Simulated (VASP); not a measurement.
# TbS under changes of volume

One of the cells (21.398 Å³/atom); the others are scaled copies at fixed shape and fractional positions:

```
Tb S
1.0
     0.00000    2.77627    2.77627
     2.77627    0.00000    2.77627
     2.77627    2.77627    0.00000
Tb S
1 1
Cartesian
  0.0000 0.0000 0.0000
  2.7763 2.7763 2.7763
```

- Program: VASP 6.6.1
- Functional: PBE
- Potentials or basis: VASP PAW PBE potentials, release 64 (Tb, S)
- Cutoff: 520 eV
- k mesh: 8 × 8 × 8
- Occupations: fermi-dirac, width 0.05 eV
- Spin: collinear spin, ferromagnetic start
- Starting moments: [6.0, 0.0] μB

```csv
volume (Å³/atom),energy over the lowest point (meV/atom),pressure (GPa),moment (μB per cell)
19.720,?,?,?
20.140,80.21,6.3,5.60
20.559,41.99,5.3,5.60
21.398,3.64,2.2,5.62
21.818,21.64,0.3,5.58
22.238,0.00,-0.8,5.60
```

**Question.** What does the run at 19.720 Å³/atom give?

**Answer.** Energy over the lowest point 67.02 meV/atom; pressure 10.2 GPa; moment 5.66 μB per cell.

The energies don't lie on one smooth curve, so no fit is given. The run at 20.140 Å³/atom lies farthest off, from a change of basis, grid or state.

Energies are extrapolated to zero smearing.

Caveats: the magnetic or orbital state may not be the lowest; without U or exact exchange the f levels are misplaced, which can close gaps and shift moments and volumes.

Run times: 6 timed runs behind this (PBE equation of state; inputs of 2 atoms) needed 2.8 to 6.6 min of wall time each (median 4.1 min), on one MPI rank of Intel Xeon Platinum 8488C (Sapphire Rapids). Launch command: `mpirun -np 1 vasp_std > vasp.out`. The hosts were shared with other jobs, which can slow a run.
